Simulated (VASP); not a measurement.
SnS under changes of volume

One of the cells (25.360 Å³/atom); the others are scaled copies at fixed shape and fractional positions:

```
Sn S
1.0
     2.08774   -5.77801    0.00000
     2.08774    5.77801    0.00000
     0.00000    0.00000    4.20466
Sn S
2 2
Direct
  0.12000 0.88000 0.75000
  0.88000 0.12000 0.25000
  0.34900 0.65100 0.75000
  0.65100 0.34900 0.25000
```

Measurements of this composition are mostly on another form, of space group No. 62.

- Program: VASP 6.6.1
- Functional: PBEsol
- Potentials or basis: VASP PAW PBE potentials, release 64 (Sn_d, S)
- Cutoff: 520 eV
- k mesh: 7 × 7 × 7
- Occupations: fermi-dirac, width 0.05 eV
- Spin: no spin polarisation

| volume (Å³/atom) | energy over the lowest point (meV/atom) | pressure (GPa) | gap on the mesh (eV) | largest force (eV/Å) |
| --- | --- | --- | --- | --- |
| 23.371 | 0.00 | -1.0 | 0.55 | 0.151 |
| 23.869 | 4.90 | -2.2 | 0.64 | 0.271 |
| 24.366 | 13.41 | -3.3 | 0.71 | 0.383 |
| 25.360 | ? | ? | ? | ? |
| 25.858 | 56.81 | -6.0 | 0.90 | 0.677 |
| 26.355 | 76.21 | -6.6 | 0.94 | 0.762 |

Task: What does the run at 25.360 Å³/atom give?

Result: Energy over the lowest point 39.70 meV/atom; pressure -5.2 GPa; gap on the mesh 0.85 eV; largest force 0.586 eV/Å.

Worked out: A Birch-Murnaghan fit of order 3 (a polynomial in V^(-2/3)) to the other rows has its minimum at 23.02 Å³/atom, just outside them, with B0 = V·E''(V) = 65 GPa and B' = 4.3 at fixed shape and positions, which overstates the stiffness. It gives 39.66 meV/atom at 25.360 Å³/atom, against the run's 39.70, and -dE/dV = -5.1 GPa, against -5.2. A parabola through the other rows of the gap, of slope 2.89 eV per unit of ln V there, gives 0.84 eV, against the run's 0.85.

Energies are extrapolated to zero smearing.

Caveats: the PAW data sets were made with another functional, which shifts forces and pressure a little; spin-orbit coupling is left out, which moves the levels of the heavy elements; an odd mesh through Γ misses points on the zone boundary, where band edges often lie; the cell was measured hot, at 905 K.

Cost: 6 timed runs behind this (PBEsol equation of state; inputs of 4 atoms) took 2 to 2.2 min of wall time each (median 2.1 min), on one MPI rank of AMD EPYC 9R45 (Zen 5). Launch command: `mpirun -np 1 vasp_std > vasp.out`. The hosts were shared with other jobs.
